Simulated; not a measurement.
# Step by step: VPt2, relaxation of cell and atoms

All numbers below come from DFT, PBE, PAW with the program's default frozen-core files, scalar-relativistic.

Command: `dft run input.yaml --threads 1 --pin off --max-ram 6144MiB --backend cpu --events-out ev --progress --plain --runs-dir out` The run took about 230 s on 1 thread of a shared machine.

```yaml
crystal:
  lattice:
    - [-1.365, 1.9, 4.1615]
    - [1.365, -1.9, 4.1615]
    - [1.365, 1.9, -4.1615]
  atoms:
    - { symbol: V, position: [0.0, 0.0, 0.0], spin: 1.5 }
    - { symbol: Pt, position: [0.659, 0.659, 0.0] }
    - { symbol: Pt, position: [0.341, 0.341, 0.0] }
magnetization:
  spin_polarized: true
kpoints:
  mp_grid: { grid: [15, 15, 15] }
scf:
  occupations: { method: fermi_dirac, width: 0.05 }
hamiltonian:
  xc: pbe
  pseudopotentials: { kind: paw }
output:
  forces: true
  stress: true
  efg: { contact_densities: true }
relax:
  f_tol: 0.005
  max_steps: 80
  cell: {}
```

Spin–orbit coupling is left out, though it moves levels of the heavy atoms by tenths of an eV or more.

The run is spin-polarised from parallel moments and ends with 0.00 μB in the cell; other orders may lie lower.

The cell comes from COD entry 1538092, which wasn't checked; take it as a given geometry.

The cutoff is 420 eV; energies and pressures of the walk include the program's estimate of the Pulay term.

Each frame lists the cell vectors (Å), then Cartesian positions (Å) and forces (eV/Å). Free energies count from the first step, -27960.0890 eV.

The walk took 6 evaluations in all; steps that aren't listed are left out.

Step 1: E = 0.0 meV, P = 5.90 GPa

```
cell -1.3650 1.9000 4.1615 1.3650 -1.9000 4.1615 1.3650 1.9000 -4.1615
V     0.0000    0.0000    0.0000     0.000   0.000   0.000
Pt    0.0000    0.0000    5.4849     0.000   0.000   0.422
Pt    0.0000    0.0000    2.8381     0.000   0.000  -0.422
```

Step 2:

```
cell -1.3812 1.9127 4.2777 1.3812 -1.9127 4.2777 1.3812 1.9127 -4.2777
V     0.0000    0.0000    0.0000
Pt    0.0000    0.0000    5.6556
Pt    0.0000    0.0000    2.8998
```

Step 3: E = -22.9 meV, P = -0.30 GPa

```
cell -1.3731 1.9067 4.2192 1.3731 -1.9067 4.2192 1.3731 1.9067 -4.2192
V     0.0000    0.0000    0.0000     0.000   0.000   0.000
Pt    0.0000    0.0000    5.5718     0.000   0.000  -0.032
Pt    0.0000    0.0000    2.8665     0.000   0.000   0.032
```

Give the energy and forces of step 2.

E = +2.6 meV, P = -5.57 GPa, step rejected
```
V     0.0000    0.0000    0.0000     0.000   0.000   0.000
Pt    0.0000    0.0000    5.6556     0.000   0.000  -0.299
Pt    0.0000    0.0000    2.8998     0.000   0.000   0.299
```

How does the relaxation end?

It converges, with a = 2.746 Å, b = 3.817 Å, c = 8.421 Å, α = 90.00°, β = 90.00°, γ = 90.00° (conventional cell, space group Immm). The last solve (on a basis chosen afresh for the final cell, so its energy is not quite comparable) gives E = -23.7 meV, P = 0.00 GPa:
```
cell -1.3728 1.9086 4.2105 1.3728 -1.9086 4.2105 1.3728 1.9086 -4.2105
V     0.0000    0.0000    0.0000     0.000   0.000   0.000
Pt    0.0000    0.0000    5.5605     0.000   0.000   0.000
Pt    0.0000    0.0000    2.8605     0.000   0.000   0.000
```
